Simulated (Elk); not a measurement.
## CrSe2: eigenvalues along the path

```
Cr Se
1.0
     2.99617   -1.72889    0.00000
     2.99617    1.72889    0.00000
    -0.95370    0.00000   11.73764
Cr Se
1 2
Direct
  0.00000 0.00000 0.00000
  0.68673 0.68673 0.12705
  0.31327 0.31327 0.87295
```

Atoms are numbered in the order listed.

The cell is the one relaxed in the Materials Project (mp-1061769), not relaxed further here; entries there can be hypothetical.

Runs of this kind can end on a higher state of the open shell or of the magnetic order, so this needn't be the ground state of the method.

Theory: Elk 11.2.3 with local patches, DFT, PBE, all-electron APW+lo, Dirac cores, scalar-relativistic bands.

The runs use a Γ-centred 10×10×3 k mesh, Fermi–Dirac smearing of 0.0272 eV, R·Kmax = 8 on the mean sphere radius, lmax = 10, spin-polarised from start moments Cr1 up, ending with a cell moment of 2.16 μB; no run of a second program bears this one out, and levels, gaps and moments can depend on Elk's basis and start.

Path points, in fractions of the reciprocal vectors: Γ (0.000, 0.000, 0.000), C (-0.334, 0.334, 0.000), C2 (-0.666, -0.334, 0.000), Y2 (-0.500, -0.500, 0.000), M2 (-0.500, -0.500, 0.500), D (-0.670, -0.330, 0.500), D2 (-0.330, 0.330, 0.500), A (0.000, 0.000, 0.500). Levels in eV from the Fermi level, spin up; bands 15 to 35, counted from the lowest band of the run. The gap is zero.

```
# k(1/Å) point b15 b16 b17 b18 b19 b20 b21 b22 b23 b24 b25 b26 b27 b28 b29 b30 b31 b32 b33 b34 b35
0.000 Γ -13.77 -12.66 -4.69 -2.63 -2.63 -1.14 -1.14 -1.12 -0.70 0.93 0.93 3.00 3.01 4.49 6.24 6.44 7.07 9.49 9.51 9.58 11.89
0.202 - -13.66 -12.61 -4.56 -2.89 -2.59 -1.32 -1.31 -0.86 -0.81 0.58 0.89 2.46 2.84 4.71 6.38 7.14 7.51 9.10 9.86 9.89 10.73
0.404 - -13.36 -12.44 -4.22 -3.39 -2.55 -2.03 -1.69 -0.94 -0.60 0.24 0.55 2.02 2.35 5.22 6.66 8.30 8.31 8.53 9.65 10.34 10.37
0.607 - -12.91 -12.22 -3.83 -3.80 -3.17 -2.42 -2.16 -0.92 -0.92 0.04 0.26 1.77 2.19 5.96 6.84 8.05 8.85 9.33 9.39 9.69 9.81
0.809 - -12.42 -12.02 -4.22 -4.11 -3.04 -2.75 -2.56 -1.54 -0.70 -0.26 0.11 1.48 2.42 6.77 6.80 7.56 8.75 9.59 9.80 9.94 10.66
1.011 - -12.04 -11.90 -4.53 -4.18 -3.49 -2.74 -2.50 -2.08 -0.62 -0.36 -0.07 1.55 2.30 6.65 7.09 8.03 8.63 9.73 10.16 10.27 10.86
1.213 C -11.89 -11.89 -4.28 -4.12 -4.12 -2.71 -2.35 -2.35 -0.73 -0.18 -0.18 1.89 1.89 6.52 7.66 7.67 9.08 9.84 9.91 10.37 11.34
1.416 - -11.96 -11.93 -4.80 -4.10 -3.40 -2.76 -2.40 -2.11 -0.68 -0.28 -0.17 1.70 2.25 6.43 7.35 7.81 8.98 9.45 9.75 10.00 10.20
1.618 - -12.03 -12.02 -5.20 -4.14 -2.90 -2.69 -1.93 -1.83 -0.69 -0.48 -0.23 2.14 2.45 5.93 6.71 7.86 8.08 8.66 9.01 9.50 11.01
1.821 - -12.07 -12.06 -5.33 -4.17 -2.90 -2.62 -1.75 -1.22 -0.93 -0.59 -0.27 2.51 2.62 5.52 6.18 7.30 7.65 8.77 8.86 10.09 10.77
2.023 - -12.03 -12.02 -5.20 -4.14 -2.90 -2.69 -1.93 -1.83 -0.69 -0.48 -0.23 2.14 2.45 5.93 6.71 7.86 8.08 8.66 9.01 9.50 11.01
2.226 - -11.96 -11.93 -4.80 -4.10 -3.40 -2.76 -2.40 -2.11 -0.68 -0.28 -0.17 1.70 2.25 6.43 7.35 7.81 8.98 9.45 9.75 10.00 10.20
2.429 C2 -11.89 -11.89 -4.28 -4.12 -4.12 -2.71 -2.35 -2.35 -0.73 -0.18 -0.18 1.89 1.89 6.52 7.66 7.67 9.08 9.84 9.91 10.37 11.34
2.630 - -11.96 -11.93 -4.81 -4.10 -3.39 -2.76 -2.40 -2.11 -0.68 -0.29 -0.16 1.71 2.25 6.42 7.33 7.84 9.13 9.48 9.75 9.83 10.19
2.831 - -12.03 -12.03 -5.20 -4.14 -2.90 -2.69 -1.92 -1.83 -0.69 -0.48 -0.22 2.15 2.45 5.91 6.68 7.94 8.07 8.84 8.97 9.49 10.55
3.033 Y2 -12.07 -12.06 -5.33 -4.17 -2.90 -2.62 -1.75 -1.22 -0.92 -0.59 -0.27 2.50 2.62 5.51 6.16 7.34 7.62 8.77 9.30 10.02 10.10
3.243 - -12.37 -12.04 -4.95 -4.05 -3.02 -2.57 -1.68 -1.22 -1.18 -0.22 -0.15 2.31 2.62 5.56 6.52 7.29 7.51 8.33 9.36 10.27 10.66
3.453 - -12.86 -12.21 -4.14 -3.75 -3.28 -2.47 -1.48 -1.21 -1.06 0.00 0.28 1.84 2.62 5.78 6.56 7.30 7.55 8.79 9.45 10.52 10.70
3.664 - -13.33 -12.43 -4.19 -3.45 -2.48 -2.31 -1.46 -1.03 -0.65 0.19 0.70 1.66 2.70 5.25 6.67 7.42 8.09 9.15 9.63 10.54 10.75
3.874 - -13.65 -12.60 -4.56 -2.92 -2.58 -1.38 -1.25 -0.88 -0.80 0.56 0.90 2.38 2.88 4.72 6.38 7.15 7.54 9.10 9.87 9.94 10.70
4.085 Γ -13.77 -12.66 -4.69 -2.63 -2.63 -1.14 -1.14 -1.12 -0.70 0.93 0.93 3.00 3.01 4.49 6.24 6.44 7.07 9.49 9.51 9.58 11.89
4.298 - -13.65 -12.60 -4.56 -2.92 -2.58 -1.38 -1.25 -0.88 -0.80 0.56 0.90 2.38 2.88 4.74 6.34 7.14 7.61 9.11 9.81 9.94 10.74
4.510 - -13.33 -12.43 -4.19 -3.45 -2.48 -2.31 -1.46 -1.03 -0.65 0.19 0.70 1.66 2.70 5.32 6.47 7.45 8.28 9.21 9.53 10.53 10.76
4.723 - -12.86 -12.21 -4.14 -3.75 -3.28 -2.47 -1.48 -1.21 -1.06 0.01 0.28 1.84 2.62 6.10 6.17 7.15 7.72 8.99 9.52 10.23 10.70
4.936 - -12.37 -12.04 -4.95 -4.05 -3.02 -2.57 -1.68 -1.22 -1.18 -0.22 -0.15 2.31 2.62 5.59 6.55 7.09 7.59 8.41 9.36 10.27 10.76
5.149 M2 -12.07 -12.06 -5.33 -4.17 -2.90 -2.62 -1.75 -1.22 -0.92 -0.59 -0.27 2.50 2.62 5.52 6.17 7.25 7.68 8.79 9.20 10.10 10.27
5.355 - -12.03 -12.02 -5.19 -4.14 -2.90 -2.69 -1.94 -1.83 -0.69 -0.48 -0.22 2.14 2.45 5.94 6.69 7.88 8.15 8.52 9.41 9.70 10.38
5.560 - -11.96 -11.93 -4.78 -4.10 -3.43 -2.76 -2.40 -2.12 -0.68 -0.28 -0.16 1.70 2.24 6.45 7.32 7.74 9.15 9.62 9.91 9.93 10.57
5.766 D -11.90 -11.89 -4.29 -4.13 -4.11 -2.71 -2.35 -2.35 -0.73 -0.19 -0.18 1.86 1.91 6.53 7.61 7.66 8.93 10.22 10.28 10.65 10.86
5.966 - -11.96 -11.93 -4.81 -4.10 -3.38 -2.76 -2.40 -2.10 -0.68 -0.29 -0.17 1.71 2.26 6.42 7.28 7.79 9.34 9.54 9.68 10.13 10.31
6.167 - -12.03 -12.02 -5.20 -4.14 -2.90 -2.69 -1.92 -1.83 -0.70 -0.48 -0.23 2.15 2.46 5.90 6.65 7.91 8.09 8.69 9.49 9.83 9.95
6.367 - -12.07 -12.06 -5.33 -4.17 -2.90 -2.62 -1.75 -1.22 -0.93 -0.59 -0.27 2.51 2.62 5.51 6.15 7.29 7.64 9.20 9.34 9.84 10.05
6.568 - -12.03 -12.02 -5.20 -4.14 -2.90 -2.69 -1.92 -1.83 -0.70 -0.48 -0.23 2.15 2.46 5.90 6.65 7.91 8.09 8.69 9.49 9.83 9.95
6.768 - -11.96 -11.93 -4.81 -4.10 -3.38 -2.76 -2.40 -2.10 -0.68 -0.29 -0.17 1.71 2.26 6.42 7.28 7.79 9.34 9.54 9.68 10.13 10.31
6.969 D2 -11.90 -11.89 -4.29 -4.13 -4.11 -2.71 -2.35 -2.35 -0.73 -0.19 -0.18 1.86 1.91 6.53 7.61 7.66 8.93 10.22 10.28 10.65 10.86
7.209 - -12.12 -11.92 -4.51 -4.18 -3.31 -2.72 -2.59 -1.96 -0.57 -0.41 -0.03 1.50 2.37 6.76 6.81 8.14 9.07 9.30 9.90 10.10 10.40
7.449 - -12.63 -12.10 -4.02 -3.95 -3.20 -2.59 -2.41 -1.27 -0.82 -0.12 0.18 1.56 2.34 6.31 7.17 7.88 8.32 9.12 9.44 10.08 10.12
7.689 - -13.20 -12.36 -4.05 -3.57 -2.68 -2.28 -1.87 -0.95 -0.64 0.17 0.40 2.03 2.12 5.67 6.42 8.34 8.62 8.76 9.47 9.76 10.53
7.929 - -13.62 -12.58 -4.51 -2.98 -2.57 -1.40 -1.37 -0.84 -0.79 0.50 0.85 2.32 2.78 5.11 5.68 7.32 8.71 9.05 9.17 10.15 10.74
8.169 A -13.77 -12.66 -4.69 -2.63 -2.63 -1.14 -1.14 -1.12 -0.70 0.93 0.93 3.00 3.01 4.91 5.28 6.39 8.14 9.24 9.49 9.51 11.22
```

Cost: the Elk run behind this (3 atoms in its input) needed 16 min on one thread (processor not recorded).
